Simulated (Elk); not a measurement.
# Ho: computed DOS

Space group P6_3/mmc (No. 194). a = 3.577 Å, b = 3.577 Å, c = 5.616 Å, α = 90.00°, β = 90.00°, γ = 120.00°
```tsv
atom	site	symmetry	x	y	z
Ho	2c	-6m2	0.3333	0.6667	0.2500
```

The runs use the primitive cell with vectors (3.577, 0.000, 0.000), (-1.789, 3.098, 0.000), (0.000, 0.000, 5.616) Å, to which the k mesh refers.

The geometry is COD entry 9010994, unchecked; take it as a test cell.

Where the f shell is localised, expect the real compound to differ from this run without U.

Runs of this kind can end on a higher state of the open shell or of the magnetic order, so this needn't be the ground state of the method.

No spin–orbit coupling, which matters for the heavy atoms here.

All numbers below come from DFT, PBE, all-electron APW+lo, Dirac cores, scalar-relativistic bands (Elk 11.2.3 with local patches).

The runs use a Γ-centred 11×11×6 k mesh, Fermi–Dirac smearing of 0.0816 eV, R·Kmax = 8 on the mean sphere radius, lmax = 10, spin-polarised from start moments Ho1 up, Ho2 up, ending with a cell moment of 7.40 μB; no run of a second program bears this one out, and levels, gaps and moments can depend on Elk's basis and start.

States per eV and cell, averaged over 0.4 eV, from -5.1 to 6.6 eV, with energies (bin centres) from the Fermi level; empty bins are left out. The partial columns, the largest 4 alone, are parts inside the muffin-tin spheres by angular momentum, or the part between the spheres (interstitial), summed over atoms of an element and both spins.

```json
{"E (eV)": "-5.0", "spin-up": "0.04", "spin-down": "0.00", "Ho f": "0.00", "Ho d": "0.00", "interstitial": "0.03", "Ho p": "0.00"}
{"E (eV)": "-4.7", "spin-up": "0.09", "spin-down": "0.03", "Ho f": "0.00", "Ho d": "0.00", "interstitial": "0.08", "Ho p": "0.00"}
{"E (eV)": "-4.3", "spin-up": "0.13", "spin-down": "0.08", "Ho f": "0.00", "Ho d": "0.00", "interstitial": "0.14", "Ho p": "0.01"}
{"E (eV)": "-3.9", "spin-up": "0.17", "spin-down": "0.12", "Ho f": "0.01", "Ho d": "0.00", "interstitial": "0.19", "Ho p": "0.01"}
{"E (eV)": "-3.5", "spin-up": "0.30", "spin-down": "0.16", "Ho f": "0.08", "Ho d": "0.01", "interstitial": "0.26", "Ho p": "0.02"}
{"E (eV)": "-3.1", "spin-up": "8.22", "spin-down": "0.20", "Ho f": "7.83", "Ho d": "0.03", "interstitial": "0.41", "Ho p": "0.03"}
{"E (eV)": "-2.7", "spin-up": "7.86", "spin-down": "0.26", "Ho f": "7.48", "Ho d": "0.04", "interstitial": "0.43", "Ho p": "0.03"}
{"E (eV)": "-2.3", "spin-up": "9.22", "spin-down": "0.34", "Ho f": "8.51", "Ho d": "0.13", "interstitial": "0.69", "Ho p": "0.05"}
{"E (eV)": "-2.0", "spin-up": "11.72", "spin-down": "0.51", "Ho f": "10.82", "Ho d": "0.23", "interstitial": "0.90", "Ho p": "0.07"}
{"E (eV)": "-1.6", "spin-up": "1.78", "spin-down": "0.82", "Ho f": "1.10", "Ho d": "0.32", "interstitial": "0.91", "Ho p": "0.07"}
{"E (eV)": "-1.2", "spin-up": "0.92", "spin-down": "2.81", "Ho f": "1.96", "Ho d": "0.46", "interstitial": "1.04", "Ho p": "0.08"}
{"E (eV)": "-0.8", "spin-up": "0.94", "spin-down": "4.59", "Ho f": "3.52", "Ho d": "0.64", "interstitial": "1.16", "Ho p": "0.09"}
{"E (eV)": "-0.4", "spin-up": "1.05", "spin-down": "7.82", "Ho f": "6.80", "Ho d": "0.72", "interstitial": "1.18", "Ho p": "0.11"}
{"E (eV)": "0.0", "spin-up": "1.58", "spin-down": "8.51", "Ho f": "7.70", "Ho d": "0.86", "interstitial": "1.32", "Ho p": "0.16"}
{"E (eV)": "0.4", "spin-up": "1.57", "spin-down": "6.20", "Ho f": "4.98", "Ho d": "1.08", "interstitial": "1.49", "Ho p": "0.20"}
{"E (eV)": "0.7", "spin-up": "0.83", "spin-down": "9.57", "Ho f": "7.92", "Ho d": "0.96", "interstitial": "1.33", "Ho p": "0.19"}
{"E (eV)": "1.1", "spin-up": "1.00", "spin-down": "4.03", "Ho f": "2.86", "Ho d": "0.91", "interstitial": "1.10", "Ho p": "0.16"}
{"E (eV)": "1.5", "spin-up": "1.89", "spin-down": "0.81", "Ho f": "0.13", "Ho d": "1.19", "interstitial": "1.20", "Ho p": "0.16"}
{"E (eV)": "1.9", "spin-up": "1.79", "spin-down": "1.52", "Ho f": "0.12", "Ho d": "1.56", "interstitial": "1.42", "Ho p": "0.18"}
{"E (eV)": "2.3", "spin-up": "1.50", "spin-down": "2.04", "Ho f": "0.12", "Ho d": "1.79", "interstitial": "1.43", "Ho p": "0.17"}
{"E (eV)": "2.7", "spin-up": "1.43", "spin-down": "1.52", "Ho f": "0.08", "Ho d": "1.63", "interstitial": "1.11", "Ho p": "0.10"}
{"E (eV)": "3.1", "spin-up": "0.82", "spin-down": "1.53", "Ho f": "0.07", "Ho d": "1.37", "interstitial": "0.83", "Ho p": "0.07"}
{"E (eV)": "3.4", "spin-up": "0.70", "spin-down": "1.02", "Ho f": "0.05", "Ho d": "1.05", "interstitial": "0.57", "Ho p": "0.04"}
{"E (eV)": "3.8", "spin-up": "0.72", "spin-down": "0.68", "Ho f": "0.04", "Ho d": "0.89", "interstitial": "0.43", "Ho p": "0.03"}
{"E (eV)": "4.2", "spin-up": "0.72", "spin-down": "0.67", "Ho f": "0.04", "Ho d": "0.92", "interstitial": "0.40", "Ho p": "0.02"}
{"E (eV)": "4.6", "spin-up": "0.78", "spin-down": "0.69", "Ho f": "0.04", "Ho d": "0.99", "interstitial": "0.40", "Ho p": "0.03"}
{"E (eV)": "5.0", "spin-up": "0.95", "spin-down": "0.72", "Ho f": "0.04", "Ho d": "1.14", "interstitial": "0.44", "Ho p": "0.03"}
{"E (eV)": "5.4", "spin-up": "1.26", "spin-down": "0.82", "Ho f": "0.05", "Ho d": "1.42", "interstitial": "0.53", "Ho p": "0.04"}
{"E (eV)": "5.8", "spin-up": "1.57", "spin-down": "1.01", "Ho f": "0.06", "Ho d": "1.77", "interstitial": "0.64", "Ho p": "0.06"}
{"E (eV)": "6.1", "spin-up": "1.61", "spin-down": "1.36", "Ho f": "0.07", "Ho d": "2.09", "interstitial": "0.69", "Ho p": "0.07"}
{"E (eV)": "6.5", "spin-up": "1.51", "spin-down": "1.68", "Ho f": "0.06", "Ho d": "2.33", "interstitial": "0.66", "Ho p": "0.06"}
```

(1) Which of the resolved shells contributes most within 0.3 eV of the Fermi level?

(2) Where is the centre of the filled Ho f states between -15 eV and the top of the filled states?

Answers

(1) Ho f, with 71 % of all states there; Ho d follows with 11 %.

(2) -1.82 eV from the Fermi level.

The Elk run behind this (2 atoms in its input) took 7.2 min on one thread of Arm Neoverse V1. Launch command: `OMP_NUM_THREADS=1 elk`. The host was shared with other jobs, which can slow a run.
